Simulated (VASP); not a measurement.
Set up this calculation in VASP 6.6.1, as the native input.

* Task: relaxation of cell and atoms
* Functional: LDA
* Potentials or basis: VASP PAW LDA potentials, release 64 (Si, O)
* Cutoff: 600 eV
* k mesh: 6 × 6 × 5
* Occupations: gaussian, width 0.03 eV
* Spin: no spin polarisation
* Further INCAR settings: ALGO = Normal; EDIFF = 1e-06; IBRION = 2; EDIFFG = -0.01; NSW = 90; ISIF = 3

The structure of SiO2 (Quartz) lies in POSCAR:

```
SiO2
1.0
    4.9158000000      0.0000000000      0.0000000000
   -2.4579000000      4.2572076799      0.0000000000
    0.0000000000      0.0000000000      5.4091000000
Si O
3 6
Direct
    0.5303000000      0.0000000000      0.3333333333
    0.0000000000      0.5303000000      0.6666666667
    0.4697000000      0.4697000000      0.0000000000
    0.1462000000      0.4142000000      0.8810000000
    0.5858000000      0.7320000000      0.2143333333
    0.2680000000      0.8538000000      0.5476666667
    0.4142000000      0.1462000000      0.1190000000
    0.7320000000      0.5858000000      0.7856666667
    0.8538000000      0.2680000000      0.4523333333
```

One way to write it, as run:

INCAR

```
SYSTEM = SiO2
PREC = Accurate ; ENCUT = 600
EDIFF = 1E-6 ; ISMEAR = 0
SIGMA = 0.03 ; LREAL = .False.
LASPH = .True. ; NELM = 80
ALGO = Normal ; ISIF = 3
LWAVE = .False. ; LCHARG = .False.
GGA = CA ; IBRION = 2
NSW = 90 ; EDIFFG = -0.01
KPAR = 4
```

KPOINTS

```
regular mesh
0
Gamma
  6 6 5
  0 0 0
```

Potentials or basis: VASP PAW LDA potentials, release 64 (Si, O).

Run with:

```sh
$ cat potpaw_LDA.64/Si/POTCAR potpaw_LDA.64/O/POTCAR > POTCAR
$ mpirun -np 4 vasp_std > vasp.out
```

It gave:

```json
{
 "Relaxed volume": "12.20 Å³/atom",
 "Relaxed cell": "a = 4.862 Å, b = 4.862 Å, c = 5.365 Å, α = 90.00°, β = 90.00°, γ = 120.00°",
 "Space group after relaxing (to 0.05 Å)": "P3_121 (No. 152)",
 "Energy gained by relaxing": "1.4 meV/atom",
 "Ionic steps": "28",
 "Pressure after relaxing": "0.1 GPa",
 "Largest force after relaxing": "0.008 eV/Å",
 "Band gap on the k mesh": "5.83 eV, indirect (least direct gap 6.12 eV)"
}
```

Caveat: an odd mesh through Γ misses points on the zone boundary, where band edges often lie.

It took 3.3 min on 4 MPI ranks on AMD EPYC 9R45 96-Core Processor (Zen 5) (shared host), peak memory 0.24 GiB a rank.
